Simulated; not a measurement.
**Zone-centre modes in KSbO$_{3}$**

Method: DFT PBE, scalar-relativistic, plane waves, PAW. Cutoff 420 eV, Γ-centred 6×6×6 k-points, Gaussian smearing of 0.05 eV. No spin polarisation.

The starting cell (relaxed at this level; it needn't be the usual structure):

```
K Sb O
1.0
     2.74013    1.58201    6.19596
    -2.74013    1.58201    6.19596
     0.00000   -3.16403    6.19596
K Sb O
2 2 6
Direct
  0.63916 0.63916 0.63916
  0.36084 0.36084 0.36084
  0.83592 0.83592 0.83592
  0.16408 0.16408 0.16408
  0.83480 0.03545 0.44246
  0.03545 0.44246 0.83480
  0.44246 0.83480 0.03545
  0.16520 0.96455 0.55754
  0.96455 0.55754 0.16520
  0.55754 0.16520 0.96455
```

Harmonic modes by finite displacements of 0.02 Å, without the LO–TO term.

Problem. At this geometry, is the structure stable against these modes?

Solution. Yes: no mode is imaginary beyond 10 cm⁻¹, and only the three translations lie near zero.

Problem. List the wavenumbers in cm⁻¹.

Solution. 0, 0, 0, 124, 124, 129, 138, 150, 150, 158, 195, 195, 236, 254, 284, 284, 287, 287, 435, 435, 455, 455, 496, 496, 547, 548, 601, 608, 608, 612.

Cost: 1 run of about 16 core-minutes, on Arm Neoverse V1 (shared hosts).